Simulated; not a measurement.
Input of a run:

File input.yaml:

```yaml
crystal:
  lattice:
    - [3.2478306547, 0.0, 0.0]
    - [-1.6239153274, 2.8127038542, 0.0]
    - [0.0, 0.0, 22.77338267]
  atoms:
    - { symbol: W, position: [0.3333333333, 0.6666666667, 0.4513228] }
    - { symbol: W, position: [0.0, 0.0, 0.15054715] }
    - { symbol: Se, position: [0.0, 0.0, 0.37720394] }
    - { symbol: Se, position: [0.0, 0.0, 0.52538137] }
    - { symbol: S, position: [0.3333333333, 0.6666666667, 0.21810246] }
    - { symbol: S, position: [0.3333333333, 0.6666666667, 0.08304627] }
hamiltonian:
  xc: r2scan
  pseudopotentials: { kind: paw }
kpoints:
  mp_grid: { grid: [9, 9, 2] }
  band_path:
    path:
      - [[0.0, 0.0, 0.0], [0.5, 0.0, 0.0], [0.3333333333, 0.3333333333, 0.0], [0.0, 0.0, 0.0], [0.0, 0.0, 0.5], [0.5, 0.0, 0.5], [0.3333333333, 0.3333333333, 0.5], [0.0, 0.0, 0.5]]
      - [[0.5, 0.0, 0.5], [0.5, 0.0, 0.0]]
      - [[0.3333333333, 0.3333333333, 0.0], [0.3333333333, 0.3333333333, 0.5]]
    npoints: 14
scf:
  occupations: { method: fermi_dirac, width: 0.05 }
  n_extra_bands: 15
output:
  forces: true
  stress: true
  eigenvalues: true
  fatbands: true
```

Potentials or basis: built-in PAW.

The run is started by

```console
$ dft run input.yaml --threads 2 --pin off --max-ram 5632MiB --backend cpu --events-out ev --progress --plain --runs-dir out
```

What does it give for the band gap on the k mesh?

0.88 eV, direct.

What does it give for the band gap along the path?

0.88 eV, direct.

Forces on the atoms (eV/Å):
```
W    0.000  0.000 -0.011
W    0.000  0.000  0.011
Se   0.000  0.000  0.019
Se   0.000  0.000 -0.028
S    0.000  0.000  0.007
S    0.000  0.000  0.001
```

Caveat: spin-orbit coupling is left out, which moves the levels of the heavy elements; the PAW data sets come from PBE, with cores solved anew for the run's functional, which leaves a small shift of forces and pressure. r2SCAN opens gaps a little over a GGA but as a rule still falls short of measured ones.

Run time: a run of the r2SCAN band structure behind this (6 atoms in its input) took 2.2 min on 2 threads of Intel Xeon at 2.7 GHz, with a peak memory of 1.4 GiB. The host was shared, and the program was a development build.
